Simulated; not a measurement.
# Straining VPt2

The calculation used DFT PBE, scalar-relativistic, plane waves, PAW. Run with 420 eV cutoff, 14×10×4 k-mesh, Gaussian smearing of 0.10 eV, no spin polarisation.

Starting point, cell and atoms relaxed:

```
CELL_PARAMETERS angstrom
2.74208 0.00000 0.00000
0.00000 3.82305 0.00000
0.00000 0.00000 8.41731
ATOMIC_POSITIONS crystal
V 0.00000 0.00000 0.00000
V 0.50000 0.50000 0.50000
Pt 0.50000 0.50000 0.83959
Pt 0.00000 0.00000 0.66041
Pt 0.00000 0.00000 0.33959
Pt 0.50000 0.50000 0.16041
```

Deformation: shear that moves c along a by the strain times its height over the a-b plane, the cell held and the atoms relaxed, all within the symmetry that the strain leaves. Energies are extrapolated to zero smearing. Stress is positive in compression, on the Cartesian axes of the cell above. On this cell's mesh the reference holds a stress of up to 0.14 GPa.

Spin–orbit coupling is left out, which can shift energies with elements as heavy as these.

```
strain (%)  ΔE (meV/atom) a (Å) b (Å) c (Å)  σxx (GPa)  σyy (GPa)  σzz (GPa)  σyz (GPa)  σxz (GPa)  σxy (GPa)
      -6.0              ?  2.742  3.823  8.432          ?          ?          ?          ?          ?          ?
      -4.0            6.1  2.742  3.823  8.424      -0.12       0.39       0.13       0.00       3.32       0.00
      -2.0              ?  2.742  3.823  8.419          ?          ?          ?          ?          ?          ?
      +0.0            0.0  2.742  3.823  8.417      -0.14       0.01       0.07       0.00       0.00       0.00
      +2.0            1.5  2.742  3.823  8.419      -0.13       0.12       0.06       0.00      -1.66       0.00
      +4.0            6.1  2.742  3.823  8.424      -0.12       0.39       0.13       0.00      -3.32       0.00
      +6.0           13.7  2.742  3.823  8.432      -0.06       0.79       0.26       0.00      -4.95       0.00
```

Problem. Fill in the row at -6.0 %.

Solution. ΔE 13.7 meV/atom; σxx -0.06 GPa; σyy 0.79 GPa; σzz 0.26 GPa; σyz 0.00 GPa; σxz 4.95 GPa; σxy 0.00 GPa.

Problem. Fill in the row at -2.0 %.

Solution. ΔE 1.5 meV/atom; σxx -0.13 GPa; σyy 0.12 GPa; σzz 0.06 GPa; σyz 0.00 GPa; σxz 1.66 GPa; σxy 0.00 GPa.

Wall-clock times with 6 atoms in the input, where recorded: PBE single point, 20 s; PBE relaxation (6 runs), 45 to 69 s each. They ran on one thread (processor not recorded). Each time covers all that its run computed. The program was a development build.
